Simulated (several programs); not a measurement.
What each method gives for CsHgF3 (Pm-3m)

CsHgF3 (started from an entry of an open crystallographic database), relaxed with r2SCAN in the unnamed code, was computed with several methods. It is cubic, Pm-3m (No. 221); conventional cell a = 4.585 Å, 19.28 Å³ an atom. Cs has 12 F at 3.24 Å; Hg has 6 F at 2.29 Å; F has 2 Hg at 2.29 Å and 4 Cs at 3.24 Å. Spin-unpolarised throughout; all numbers are computed.

```cif
data_structure
_symmetry_space_group_name_H-M 'P 1'
_symmetry_Int_Tables_number 1
_cell_length_a 4.5854
_cell_length_b 4.5854
_cell_length_c 4.5854
_cell_angle_alpha 90.000
_cell_angle_beta 90.000
_cell_angle_gamma 90.000
_cell_volume 96.41
loop_
_atom_site_label
_atom_site_type_symbol
_atom_site_fract_x
_atom_site_fract_y
_atom_site_fract_z
_atom_site_occupancy
Cs1 Cs 0.00000 0.00000 0.00000 1
Hg1 Hg 0.50000 0.50000 0.50000 1
F1 F 0.00000 0.50000 0.50000 1
F2 F 0.50000 0.00000 0.50000 1
F3 F 0.50000 0.50000 0.00000 1
```

Gaps and times are for a single point on this cell; volume and bulk modulus come from each method's own relaxation or energy curve at fixed shape. Times are rough, from shared hosts (Arm Neoverse V1), and each method has its own mesh and cell size. A dagger marks a closed or tiny gap in a crystal that DFT finds insulating: a failure of the method or a wrong SCF state. PM6 (MOPAC), PM7 (MOPAC), GFN1-xTB (tblite), GFN2-xTB (tblite) treat a cluster of cells at its zone centre, which samples few k points: where these miss a band edge, the gap comes out too large for that reason alone. Gaps from k meshes are read at a limited set of points (mesh, symmetry points, PBE's band edges), so each method's own least gap may be somewhat smaller. xTB and the PM methods were fitted mostly to molecules, and can miss a solid's gap by electronvolts. Minimal bases can be far off for gaps. Times of the plane-wave rungs are withheld (a dash), since they come from other jobs, hosts and meshes; the meshes of hybrids and Hartree-Fock don't converge their gaps to the digits shown. GLLB-SC's gap includes the derivative discontinuity. d marks a direct gap, i an indirect one (no mark: not told apart), a dash a value that wasn't computed or didn't pass its checks.

| method | kind | gap (eV) | own volume (Å³/atom) | bulk modulus (GPa) | atoms computed | processor time |
| --- | --- | --- | --- | --- | --- | --- |
| PBEsol | semilocal | – | 19.11 | – | 5 | – |
| PM6 (MOPAC) | semi-empirical | 8.57 | – | – | cluster | – |
| PM7 (MOPAC) | semi-empirical | 1.79 | – | – | cluster | – |
| light PBE (260 eV, its own mesh) | light plane-wave | 0.75 i | – | – | 5 | 1.4 s |
| GFN1-xTB (tblite) | tight binding | 3.00 | – | – | cluster | – |
| LDA | semilocal | 0.44 i | 18.10 | – | 5 | – |
| GFN2-xTB (tblite) | tight binding | 3.83 | – | – | cluster | – |
| PBE | semilocal | 0.67 i | 20.32 | 49 | 5 | – |
| PBE+SOC | semilocal | 0.56 i | – | – | 5 | – |
| r2SCAN | semilocal | 1.23 i | 19.28 | 60 | 5 | – |
| PBE0 | hybrid | 3.17 i | – | – | 5 | – |
| PBE/SZV (CP2K) | small basis | overlap 0.18† | – | – | 5 | – |
| r2SCAN0 | hybrid | 3.59 i | – | – | 5 | – |
| HSE06 | hybrid | 2.43 i | – | – | 5 | – |
| DDH-PBE0 | hybrid | 3.80 i | – | – | 5 | – |
| GLLB-SC (GPAW) | model potential | 2.53 | – | – | 5 | – |
| PBE/DZVP (CP2K) | small basis | 0.61 i | – | – | 5 | – |

Against HSE06 (2.43 eV) and with closed or daggered gaps left aside, the nearest gap at the points sampled is that of GLLB-SC (GPAW) (+0.10 eV) and the farthest that of PM6 (MOPAC) (+6.14 eV). HSE06 is only a yardstick of convenience, and nearness to it can be luck.

Volumes against r2SCAN's: PBEsol -0.9 %, LDA -6.1 %, PBE +5.4 %.

Only the rows marked +SOC include spin-orbit coupling.
